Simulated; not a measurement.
# A vibration from a frozen displacement in CuO

Computed with DFT PBEsol, scalar-relativistic, plane waves, PAW. Settings: plane waves to 420 eV, k-mesh 16×16×10 (Γ-centred), Gaussian smearing 0.15 eV. No spin polarisation. Energies are free energies at this smearing, counted from the undisturbed cell; pressure is positive in compression.

Zero of the scan (relaxed at this level; this form isn't the usual structure):

```yaml
crystal:
  lattice:
    - [2.89402, -0.01546, -0.00397]
    - [0.02381, 2.89393, -0.00395]
    - [0.01035, 0.01024, 5.09239]
  atoms:
    - { symbol: Cu, position: [0.50000, 0.00000, 0.50000] }
    - { symbol: Cu, position: [0.00000, 0.50000, 0.00000] }
    - { symbol: O, position: [0.00026, 0.99974, 0.25000] }
    - { symbol: O, position: [0.99974, 0.00026, 0.75000] }
```

Atom 1 (Cu) is moved by x along the Cartesian unit vector (-1.000, 0.005, 0.001); the cell and all other atoms stay fixed. The cell's volume is 42.65 Å³; the moved atoms weigh 63.546 u together and the others 95.544 u.

| x (Å) | ΔE (meV/cell) | total force on the moved atoms along the move (eV/Å) | pressure (GPa) |
| --- | --- | --- | --- |
| -0.2000 | 323.54 | 3.2779 | 4.2885 |
| -0.1000 | 80.20 | 1.6080 | 1.0794 |
| 0.0000 | 0.00 | 0.0000 | 0.0052 |
| 0.0500 | 20.01 | -0.8009 | 0.2745 |
| 0.1500 | 181.04 | -2.4287 | 2.4164 |

Question: What frequency belongs to this motion?

Answer: The force constant is k = −dF/dx = 16.039 eV/Å², from the parabola through x = -0.1000, 0 and 0.0500. In every cell the moved atoms swing against the rest, so the mass is μ = m₁m₂/(m₁ + m₂) = 38.164 u, and ν̃ = 521.5 cm⁻¹ × √(|k|/μ) = 338 cm⁻¹. The pattern needn't be a normal mode: ν̃² is then a weighted mean of the squared nonzero frequencies at the zone centre of this cell, so it lies between the lowest and the highest of them.

Question: How far does the harmonic law reach?

Answer: At x = -0.200 Å, kx²/2 = 320.78 meV against the computed 323.54 meV (+0.9 %): the well is still close to harmonic there.

No gap shows at this level, though a semilocal functional can close a small gap that the real compound has; without a gap these slopes depend on the k mesh and the smearing.

Cost: 5 runs of about 7.7 core-minutes in all, on Oxide Virtual Turin-like Processor (Zen 5) (shared hosts).

The copper atom sits in a well that stiffens slightly at large displacement, and the pressure rises for either direction of motion. Both follow from the geometry: copper moves within its nearly square-planar oxygen environment, towards two oxygens and away from the other two. Pauli repulsion in the shortened bonds grows faster than the restoring pull of the stretched ones. In the energy the odd terms of opposite bonds nearly cancel, leaving a weak hardening, while their outward push on the cell adds up. The pressure therefore suggests that this motion would stiffen on compression, a positive Grüneisen contribution.

The metallic state disagrees with the known antiferromagnetic, charge-transfer insulating character of CuO. The likely cause is the missing local moments on d⁹ copper together with the semilocal treatment of correlation in the d shell, so the frequency belongs to this nonmagnetic metal and is no firm prediction for the real oxide. The restoring force along this one path doesn't exclude an instability towards the monoclinic structure of tenorite.
